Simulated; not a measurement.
**LaN: the band gap up the ladder of functionals**

One table from this session's results is given with a row withheld; the runs are named, their logs left out.

Program: an electronic-structure code. PAW datasets, plane waves. Calculated at 0 K for a non-magnetic cell.

### The structure to begin with

The cell was relaxed beforehand with r2SCAN.

Space group Fm-3m (No. 225), cubic; conventional cell a = 5.306 Å, 18.67 Å³ an atom. Around La lie 6 N at 2.65 Å; around N lie 6 La at 2.65 Å.

Coordinates:

```cif
data_structure
_symmetry_space_group_name_H-M 'Fm-3m'
_symmetry_Int_Tables_number 225
_cell_length_a 5.3055
_cell_length_b 5.3055
_cell_length_c 5.3055
_cell_angle_alpha 90.000
_cell_angle_beta 90.000
_cell_angle_gamma 90.000
_cell_volume 149.34
loop_
_atom_site_label
_atom_site_type_symbol
_atom_site_symmetry_multiplicity
_atom_site_Wyckoff_symbol
_atom_site_fract_x
_atom_site_fract_y
_atom_site_fract_z
_atom_site_occupancy
La1 La 4 a 0.00000 0.00000 0.00000 1
N1 N 4 b 0.50000 0.00000 0.00000 1
```

Set-up of the first run:

input.yaml

```yaml
crystal:
  lattice:
    - [0.0, 2.6527537566, 2.6527537566]
    - [2.6527537566, 0.0, 2.6527537566]
    - [2.6527537566, 2.6527537566, 0.0]
  atoms:
    - { symbol: La, position: [0.0, 0.0, 0.0] }
    - { symbol: "N", position: [0.5, 0.5, 0.5] }
kpoints:
  mp_grid: { grid: [8, 8, 8] }
  band_path:
    path:
      - [[0.0, 0.0, 0.0], [0.5, 4.051657774561e-35, 0.5], [0.625, 0.25, 0.625]]
      - [[0.375, 0.375, 0.75], [0.0, 0.0, 0.0], [0.5, 0.5, 0.5], [0.5, 0.25, 0.75], [0.5, 4.051657774561e-35, 0.5]]
    npoints: 10
hamiltonian:
  xc: pbe
scf:
  occupations: { method: fermi_dirac, width: 0.02 }
  n_extra_bands: 4
output:
  forces: true
  stress: true
  eigenvalues: true
```

Command:

```bash
$ dft run input.yaml --threads 2 --pin off --max-ram 2211MiB --backend cpu --events-out ev --progress --plain --runs-dir out
```

Steps of the session up to this table: PBE band path; r2SCAN; Single point with HSE06; PBE+SOC; PBE0; LDA at the same geometry; HSE06+SOC at the same geometry.

One table of the session follows, with a row left open; its other results are not shown here.

| level | gap (eV) |
| --- | --- |
| PBE | -0.01 |
| r2SCAN | 0.20 |
| HSE06 | 0.79 |
| PBE+SOC | -0.02 |
| PBE0 | ? |
| LDA | -0.04 |
| HSE06+SOC | 0.65 |

Q: Estimate the row for PBE0 from the others.

As computed: gap (eV): 1.47. In the column «gap (eV)» it is the highest.

Meshes: PBE 8×8×8, r2SCAN 8×8×8, HSE06 6×6×6, PBE+SOC 8×8×8, PBE0 6×6×6, LDA 8×8×8, HSE06+SOC 4×4×4

To keep in mind: Warnings in the runs' records: stress scf threshold loose, stress exchange threshold loose.

Run times: 7 timed runs behind this (inputs of 2 atoms) took 1.8 s to 3.4 min of wall time each (median 7.5 s), on 2 threads of Arm Neoverse N1. Of these: LDA single point, 1.8 s; PBE band structure, 1.9 s; r2SCAN single point, 3.5 s; HSE06 single point, 1.7 min; PBE0 single point, 1.7 min. The times give a sense of scale, and aren't a controlled comparison. The hosts were shared, and the program was a development build.
